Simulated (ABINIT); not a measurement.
Crystal: LaSe.

```
La Se
1.0
     0.00000    3.03000    3.03000
     3.03000    0.00000    3.03000
     3.03000    3.03000    0.00000
La Se
1 1
Direct
  0.00000 0.00000 0.00000
  0.50000 0.50000 0.50000
```

Base run:

| Quantity | Value |
| --- | --- |
| Program | ABINIT 10.8.3 (patched build) |
| Functional | BP86 |
| Potentials or basis | JTH PAW PBE v2.0 |
| Cutoff | 680 eV |
| k mesh | 8 × 8 × 8 |
| Occupations | fermi-dirac, width 0.05 eV |
| Spin | no spin polarisation |

Its results: band gap on the k mesh none (metal or under the smearing width); pressure 2.3 GPa.

Task: After a change of settings the same cell gave: band gap on the k mesh none (metal or under the smearing width); pressure 3.6 GPa. Which change was it?
A. functional from BP86 to RPBE
B. functional from BP86 to PBE
C. functional from BP86 to PBEsol
D. functional from BP86 to PBEsol; k mesh from 8 × 8 × 8 to 6 × 6 × 6

Result: A.

Caveats: the PAW data sets were made with another functional, which shifts forces and pressure a little; spin-orbit coupling is left out, which moves the levels of the heavy elements.

Cost: 9 timed runs behind this (inputs of 2 atoms) took 17 s to 3.1 min of wall time each (median 2.3 min), on one thread of Arm Neoverse V1. Of these: PBE single point, 17 s; PBE band structure, 3.1 min. Launch command: `abinit run.abi > log 2>&1`. The times give a sense of scale, and aren't a controlled comparison. The hosts were shared, so the times are rough.
